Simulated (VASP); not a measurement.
Runs of VASP 6.6.1 on HRh. It takes space group Fm-3m (No. 225, cubic). Conventional cell: a = 4.025 Å, b = 4.025 Å, c = 4.025 Å, α = 90.00°, β = 90.00°, γ = 90.00°. Around Rh (site symmetry m-3m) lie 6 H at 2.01 Å. H (site symmetry m-3m) has 6 Rh at 2.01 Å as nearest neighbours. The cell comes from a database or a generator and needn't be the stable form of this composition.

| task | level | potentials or basis | spin | U | cell | k mesh | cutoff (eV) | smearing | optimiser | other keys | gap on the mesh (eV) | pressure (GPa) |
| --- | --- | --- | --- | --- | --- | --- | --- | --- | --- | --- | --- | --- |
| single point | LDA | VASP PAW LDA potentials, release 64 (Rh, H) | off | - | as given | 11 × 11 × 11 | 500 | gaussian 0.1 eV | - | - | none | (a) |
| band structure | r2SCAN+D3(BJ) | VASP PAW PBE potentials, release 64 (Rh_pv, H_s) | off | - | cell strained at random at fixed volume | 11 × 11 × 11 | 400 | gaussian 0.1 eV | - | - | - | -6.2 |
| optical spectrum | r2SCAN+D3(BJ)+U | VASP PAW PBE potentials, release 54 (Rh_pv, H) | off | Rh d U = 8 eV | volume scaled by 0.8 | 11 × 11 × 11 | 520 | gaussian 0.05 eV | - | NBANDS = 12 | none | 45.1 |
| relaxation of cell and atoms | RPBE+D3 | VASP PAW PBE potentials, release 64 (Rh_pv, H_h) | SOC, no magnetisation | - | relaxed | 8 × 8 × 8 | 980 | gaussian 0.05 eV | BFGS | - | - | 0.2 |

Task: Estimate the missing entries.

Result: (a) -11.2.

Caveats: the PAW data sets were made with another functional, which shifts forces and pressure a little (some runs); pairwise dispersion overbinds metals, which lowers pressure and volume (some runs); spectra need much finer meshes, so this one isn't converged (some runs); independent-particle spectra lack excitons (some runs); the intraband (Drude) part of a metal's response may be missing (some runs); U without spin polarisation on a metal has little footing (some runs); the U is typed as a test and isn't derived for this compound (some runs).

A k mesh can miss the band edges, and rows without SOC leave out spin-orbit coupling on Rh.

A gap of «none» marks a metal or a gap under the smearing width.

The runs don't all hold the same shells in valence.

Runs at the PBE level aren't shown here.

Run times: 4 timed runs behind this (inputs of 2 atoms) needed 5.9 s to 9.8 min of wall time each, on one MPI rank of Intel Xeon 6975P-C (Granite Rapids). For example: LDA single point, 5.9 s; r2SCAN+D3(BJ) band structure, 4 min; RPBE+D3 cell relaxation with spin-orbit coupling, 9.8 min. This isn't a like-for-like benchmark. The hosts were shared, so the times are rough.
